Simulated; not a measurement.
**Convergence of NbP₂ with the half-step-shifted k-point mesh**

Computed with an electronic-structure code, DFT PBEsol, scalar-relativistic, plane waves, PAW.

```
Nb P
1.0
     4.44400   -1.65186    0.00000
     4.44400    1.65186    0.00000
    -3.68224    0.00000    6.62289
Nb P
2 4
Direct
  0.84015 0.84015 0.79883
  0.15985 0.15985 0.20117
  0.59729 0.59729 0.90152
  0.40271 0.40271 0.09848
  0.13268 0.13268 0.52639
  0.86732 0.86732 0.47361
```

```
plane-wave cutoff : 420 eV
occupation rule   : Gaussian smearing, 0.1 eV
spin treatment    : unpolarised
```

The atoms stay fixed while the half-step-shifted k-point mesh is varied. ΔE is the energy extrapolated to zero smearing, less that of the reference run (12×12×6 Γ-centred mesh, Gaussian smearing 0.1 eV). The cell isn't necessarily relaxed at this level. Pressure is positive in compression.

| shifted mesh | ΔE (meV/atom) | P (GPa) | largest change of a force component (eV/Å) | irreducible points |
| --- | --- | --- | --- | --- |
| 6×6×4 | -0.90 | -5.50 | 0.020 | 42 |
| 8×8×4 | 0.07 | -5.49 | 0.015 | 72 |
| 10×10×6 | 0.10 | -5.48 | 0.011 | 165 |

Cost: 3 runs of about 0.77 core-minutes in all, on Intel Xeon Platinum 8259CL (Skylake/Cascade Lake) (shared hosts).